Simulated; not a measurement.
Deforming InSb

```
CELL_PARAMETERS angstrom
5.35700 0.00000 0.00000
0.00000 5.71200 0.00000
0.00000 0.00000 3.06300
ATOMIC_POSITIONS crystal
In 0.00000 0.00000 0.00000
In 0.50000 0.50000 0.00000
Sb 0.50000 0.00000 0.83500
Sb 0.00000 0.50000 0.16500
```

Atoms are numbered in the order listed.

The geometry is COD entry 1525500, unchecked; take it as a test cell.

No spin–orbit coupling, which matters for the heavy atoms here.

Theory: DFT, LDA, all-electron LAPW, scalar-relativistic.

Sampling and basis: a Γ-centred 6×6×11 k mesh, Fermi–Dirac smearing of 0.08 eV, basis error target 1 meV/atom, no spin polarisation.

The unchanged cell is at 11.57 GPa.

In a metal, stresses and small energies carry noise from the k mesh.

x, y and z are the Cartesian axes of the cell as listed; fractional coordinates follow a strain, and an engineering shear is twice the off-diagonal strain component.

Task: One change gave: energy change under 1 meV/atom; stress change (xx, yy, zz, yz, xz, xy) 0.01, -0.01, 0.01, -0.13, -0.19, -0.31 GPa, compression positive; change of the force on Sb3 (0.065, 0.023, 0.001) eV/Å. Which change was it?
A. equal xy, yz and zx engineering shear strains of -3 %
B. equal xy, yz and zx engineering shear strains of +2 %
C. equal xy, yz and zx engineering shear strains of -1 %
D. equal xy, yz and zx engineering shear strains of -2 %
E. equal xy, yz and zx engineering shear strains of +3 %
F. equal xy, yz and zx engineering shear strains of +1 %

Result: F. For equal xy, yz and zx engineering shear strains of -2 %: energy change +3 meV/atom; stress change (xx, yy, zz, yz, xz, xy) 0.03, -0.01, 0.07, 0.31, 0.41, 0.68 GPa, compression positive; change of the force on Sb3 (-0.129, -0.047, 0.006) eV/Å. For equal xy, yz and zx engineering shear strains of +3 %: energy change +5 meV/atom; stress change (xx, yy, zz, yz, xz, xy) 0.07, -0.04, 0.12, -0.32, -0.45, -0.90 GPa, compression positive; change of the force on Sb3 (0.188, 0.071, 0.009) eV/Å. For equal xy, yz and zx engineering shear strains of -3 %: energy change +6 meV/atom; stress change (xx, yy, zz, yz, xz, xy) 0.06, -0.01, 0.16, 0.47, 0.58, 1.03 GPa, compression positive; change of the force on Sb3 (-0.192, -0.071, 0.015) eV/Å. For equal xy, yz and zx engineering shear strains of -1 %: energy change under 1 meV/atom; stress change (xx, yy, zz, yz, xz, xy) 0.01, 0.00, 0.02, 0.15, 0.21, 0.33 GPa, compression positive; change of the force on Sb3 (-0.065, -0.024, 0.002) eV/Å. For equal xy, yz and zx engineering shear strains of +2 %: energy change +2 meV/atom; stress change (xx, yy, zz, yz, xz, xy) 0.04, -0.02, 0.05, -0.24, -0.34, -0.61 GPa, compression positive; change of the force on Sb3 (0.127, 0.047, 0.004) eV/Å.

Run times: 7 timed runs behind this (inputs of 4 atoms) needed 2 to 4.7 min of wall time each (median 3.2 min), on one thread of various Arm Neoverse and Intel Xeon processors. Launch command: `dft run input.yaml --threads 1 --pin off --max-ram 6144MiB --backend cpu --events-out ev --progress --plain --runs-dir out`. The hosts were shared with other jobs. The program was a development build.
